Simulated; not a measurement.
Input of a run:

The input input.yaml:

```yaml
crystal:
  lattice:
    - [4.5667, 0.0, 0.0]
    - [0.0, 4.5667, 0.0]
    - [0.0, 0.0, 4.5667]
  atoms:
    - { symbol: Cs, position: [0.0, 0.0, 0.0] }
    - { symbol: I, position: [0.5, 0.5, 0.5] }
hamiltonian:
  xc: pbe
  pseudopotentials: { kind: paw }
  dispersion: d3bj
kpoints:
  mp_grid: { grid: [6, 6, 6] }
scf:
  occupations: { method: fermi_dirac, width: 0.05 }
output:
  forces: true
  stress: true
  write_density: true
  write_potential: true
  elf: true
  volumetric_format: npy
relax:
  f_tol: 0.01
  max_steps: 40
  cell: { stress_tol: 0.05 }
```

Potentials or basis: built-in PAW.

Launch:

```sh
$ dft run input.yaml --threads 2 --pin off --max-ram 5632MiB --backend cpu --events-out ev --progress --plain --runs-dir out
```

(1) What does it give for the band gap on the k mesh?

Answers

(1) 3.89 eV, indirect (least direct gap 3.98 eV).

Caveat: the plane-wave basis is chosen anew once the cell has moved, so the energies of steps on either side of that aren't comparable; spin-orbit coupling is left out, which moves the levels of the heavy elements.

Time and hardware: the PBE+D3(BJ) cell relaxation behind this (2 atoms in its input) took 6.8 s of wall time on 2 threads of Intel Xeon at 2.5 GHz (Skylake/Cascade Lake), with a peak memory of 0.4 GiB. The host was shared with other jobs. The program was a development build.
